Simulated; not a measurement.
CdS with oxygen replacing S — gradients around a point defect

Defect: oxygen replacing S, neutral cell, 54 atoms; a supercell of CdS (zinc blende type, F-43m) built from a structure deposited in the COD, with all atoms left at the host's positions.

Space group F-43m (No. 216); a = 17.4990 Å.

| site | Wyckoff | site symmetry | x | y | z |
| --- | --- | --- | --- | --- | --- |
| Cd1 | 16e | .3m | 0.4167 | 0.0833 | 0.4167 |
| Cd3 | 24g | 2.mm | 0.7500 | 0.0833 | 0.7500 |
| Cd5 | 48h | ..m | 0.7500 | 0.9167 | 0.5833 |
| Cd14 | 4d | -43m | 0.7500 | 0.7500 | 0.7500 |
| Cd18 | 16e | .3m | 0.0833 | 0.5833 | 0.9167 |
| O | 4a | -43m | 0.5000 | 0.0000 | 0.5000 |
| S29 | 48h | ..m | 0.6667 | 0.0000 | 0.6667 |
| S32 | 16e | .3m | 0.8333 | 0.8333 | 0.6667 |
| S36 | 16e | .3m | 0.1667 | 0.6667 | 0.8333 |
| S42 | 24f | 2.mm | 0.0000 | 0.6667 | 0.0000 |

One atom of each set is listed; the run and its k-mesh use a cell of 54 atoms with edges of 12.37, 12.37, 12.37 Å.

All values are calculated (DFT, PBE, plane waves and PAW, scalar-relativistic, 420 eV cutoff, Γ-centred 2×2×2 k-points, Fermi–Dirac smearing 0.01 eV), not measured.

Conventions: |V_zz| ≥ |V_yy| ≥ |V_xx|, η = (V_xx − V_yy)/V_zz, C_Q = eQV_zz/h.

Moments used: Q(17O) = -25.58 mb; Q(33S) = -69.40 mb. A dash for C_Q marks nuclei without such a moment.

Problem. List the sites by distance from the defect with their parameters.

Solution. The run is not spin-polarised.

```csv
site,atoms alike,distance (Å),to the next image (Å),V_zz (10²¹ V/m²),η,C_Q (MHz)
O,1,0.00,12.37,0.00,–,0
Cd1,4,2.53,10.41,5.40,0.00,–
S29,12,4.12,8.25,0.48,0.10,-0.802
Cd5,12,4.84,8.63,0.031,0.52,–
S42,6,5.83,9.22,0.016,0.79,-0.027
Cd3,6,6.36,6.36,-0.091,0.64,–
S36,4,7.14,7.14,-0.018,0.00,0.030
S32,4,7.14,7.14,<0.005,–,≈0
Cd18,4,7.58,7.58,0.021,0.00,–
Cd14,1,7.58,7.58,0.00,–,–
```

In the pure host every site is cubic and has no gradient, so all of these come from the defect and its images; values under about 0.05 can also be numerical noise.

The impurity has 4 Cd at 2.53 Å.

The defect repeats with the cell of 54 atoms, so it feels its images. Cd3, S36, S32, Cd18 and Cd14 lie about as near to a second image as to the first, so V_zz and η there (zeros too) aren't those beside a lone defect. Without spin–orbit coupling (the program notes it for Cd) the gradients can shift by some per cent, and by up to a factor of two as the program warns. The neighbours have not yet relaxed around the defect (largest force 1.3 eV/Å), and relaxing can change the values around it severalfold.

Time and hardware: a run of the calculation behind this (54 atoms in its input) took 74 s of wall time on 4 threads of Arm Neoverse V1, with a peak memory of 6.5 GiB. Launch command: `dft run input.yaml --threads 4 --pin off --max-ram 8192MiB --backend cpu --events-out ev --progress --plain --runs-dir out`. The machine was shared, so the time is rough. The program was a development build.
